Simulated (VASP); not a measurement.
A run of VASP 6.6.1 is set up as follows.

INCAR

```
SYSTEM = SiC
PREC = Accurate ; ENCUT = 520
EDIFF = 1E-6 ; ISMEAR = -1
SIGMA = 0.05 ; LREAL = .False.
LASPH = .True. ; NELM = 80
ALGO = Normal ; ISIF = 2
LWAVE = .False. ; LCHARG = .False.
METAGGA = TPSS ; LMIXTAU = .True.
```

KPOINTS

```
regular mesh
0
Gamma
  10 10 10
  0 0 0
```

File POSCAR:

```
SiC
1.0
    0.0000000000      2.1790000000      2.1790000000
    2.1790000000      0.0000000000      2.1790000000
    2.1790000000      2.1790000000      0.0000000000
Si C
1 1
Direct
    0.0000000000      0.0000000000      0.0000000000
    0.7500000000      0.7500000000      0.7500000000
```

File KPOINTS_OPT:

```
path GXWKGLUWLK,UX
20
line-mode
reciprocal
 0.0000000000  0.0000000000  0.0000000000  G
 0.5000000000  0.0000000000  0.5000000000  X

 0.5000000000  0.0000000000  0.5000000000  X
 0.5000000000  0.2500000000  0.7500000000  W

 0.5000000000  0.2500000000  0.7500000000  W
 0.3750000000  0.3750000000  0.7500000000  K

 0.3750000000  0.3750000000  0.7500000000  K
 0.0000000000  0.0000000000  0.0000000000  G

 0.0000000000  0.0000000000  0.0000000000  G
 0.5000000000  0.5000000000  0.5000000000  L

 0.5000000000  0.5000000000  0.5000000000  L
 0.6250000000  0.2500000000  0.6250000000  U

 0.6250000000  0.2500000000  0.6250000000  U
 0.5000000000  0.2500000000  0.7500000000  W

 0.5000000000  0.2500000000  0.7500000000  W
 0.5000000000  0.5000000000  0.5000000000  L

 0.5000000000  0.5000000000  0.5000000000  L
 0.3750000000  0.3750000000  0.7500000000  K

 0.6250000000  0.2500000000  0.6250000000  U
 0.5000000000  0.0000000000  0.5000000000  X
```

Potentials or basis: VASP PAW PBE potentials, release 64 (Si, C).

Launch:

```console
$ cat potpaw_PBE.64/Si/POTCAR potpaw_PBE.64/C/POTCAR > POTCAR
$ mpirun -np 1 vasp_std > vasp.out
```

Problem. Estimate the band gap on the k mesh.

Solution. 1.31 eV, indirect (least direct gap 4.50 eV).

Problem. Predict the band gap along the path.

Solution. 1.31 eV, indirect (least direct gap 4.49 eV).

Problem. Estimate the pressure.

Solution. 1.0 GPa.

Levels at the corners of the path, in eV from the valence-band top:
```
point  band 2  band 3  band 4  band 5  band 6  band 7
    Γ    0.00    0.00    0.00    6.29    7.62    7.62
    X   -7.82   -3.19   -3.19    1.31    4.48   14.37
    X   -7.82   -3.19   -3.19    1.31    4.48   14.37
    W   -7.01   -5.04   -4.72    5.22    9.67    9.83
    W   -7.01   -5.04   -4.72    5.22    9.67    9.83
    K   -7.28   -5.60   -2.59    3.12    7.95   12.13
    K   -7.28   -5.60   -2.59    3.12    7.95   12.13
    Γ    0.00    0.00    0.00    6.29    7.62    7.62
    Γ    0.00    0.00    0.00    6.29    7.62    7.62
    L   -8.62   -1.04   -1.04    5.59    7.44    7.44
    L   -8.62   -1.04   -1.04    5.59    7.44    7.44
    U   -7.28   -5.60   -2.59    3.12    7.95   12.13
    U   -7.28   -5.60   -2.59    3.12    7.95   12.13
    W   -7.01   -5.04   -4.72    5.22    9.67    9.83
    W   -7.01   -5.04   -4.72    5.22    9.67    9.83
    L   -8.62   -1.04   -1.04    5.59    7.44    7.44
    L   -8.62   -1.04   -1.04    5.59    7.44    7.44
    K   -7.28   -5.60   -2.59    3.12    7.95   12.13
    U   -7.28   -5.60   -2.59    3.12    7.95   12.13
    X   -7.82   -3.19   -3.19    1.31    4.48   14.37
```

Caveat: the PAW data sets were made with another functional, which shifts forces and pressure a little.

**Measured values to compare with.**

From “Insight into the structural, elastic and electronic properties of a new orthorhombic 6O-SiC polytype”, 2020, pmc:7200658, for a bulk crystal of SiC: band gap 2.4 eV (indirect).

Against the measured gap of SiC, 2.4 eV (indirect; quoted in “Insight into the structural, elastic and electronic properties of a new orthorhombic 6O-SiC polytype”, 2020, pmc:7200658), the calculated 1.31 eV is off by -1.09 eV. The value is that of TPSS, without temperature or zero-point motion.

Run time: the TPSS band structure behind this (2 atoms in its input) took 57 s of wall time on one MPI rank of Intel Xeon Platinum 8259CL (Skylake/Cascade Lake). The host was shared, so the time is rough.
